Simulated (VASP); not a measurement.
## In2Te3 under changes of volume

One of the cells (39.476 Å³/atom); the others are scaled copies at fixed shape and fractional positions:

```
Te In
1.0
    -2.25191    6.75120    3.24571
     2.25191   -6.75120    3.24571
     2.25191    6.75120   -3.24571
Te In
3 2
Direct
  0.37098 0.02343 0.34755
  0.97318 0.97318 0.00000
  0.67588 0.02343 0.65245
  0.07875 0.24005 0.83869
  0.40136 0.24005 0.16131
```

The cell is a database's computed one.

```yaml
Program: VASP 6.6.1
Functional: PBEsol
Potentials_or_basis: VASP PAW PBE potentials, release 64 (Te, In_d)
Cutoff: 520 eV
k_mesh: 7 × 7 × 7
Occupations: fermi-dirac, width 0.05 eV
Spin: no spin polarisation
```

| volume (Å³/atom) | energy over the lowest point (meV/atom) | pressure (GPa) | largest force (eV/Å) |
| --- | --- | --- | --- |
| 36.380 | 0.00 | 0.4 | 0.370 |
| 37.154 | 0.04 | -0.4 | 0.204 |
| 37.928 | 3.83 | -1.2 | 0.051 |
| 39.476 | 21.00 | -2.4 | 0.219 |
| 40.250 | ? | ? | ? |
| 41.024 | 48.59 | -3.3 | 0.446 |

What does the run at 40.250 Å³/atom give?

Energy over the lowest point 33.65 meV/atom; pressure -2.9 GPa; largest force 0.337 eV/Å.

Worked out: A Birch-Murnaghan fit of order 3 (a polynomial in V^(-2/3)) to the other rows has its minimum at 36.75 Å³/atom with B0 = V·E''(V) = 39 GPa and B' = 4.8 at fixed shape and positions, which overstates the stiffness. It gives 33.65 meV/atom at 40.250 Å³/atom, against the run's 33.65, and -dE/dV = -2.9 GPa, against -2.9.

Energies are extrapolated to zero smearing.

Caveats: the PAW data sets were made with another functional, which shifts forces and pressure a little.

Timing: 6 timed runs behind this (PBEsol equation of state; inputs of 5 atoms) took 2.6 to 3 min of wall time each (median 2.8 min), on 2 MPI ranks of Intel Xeon 6975P-C (Granite Rapids). Launch command: `mpirun -np 2 vasp_std > vasp.out`. The hosts were shared with other jobs, which can slow a run.
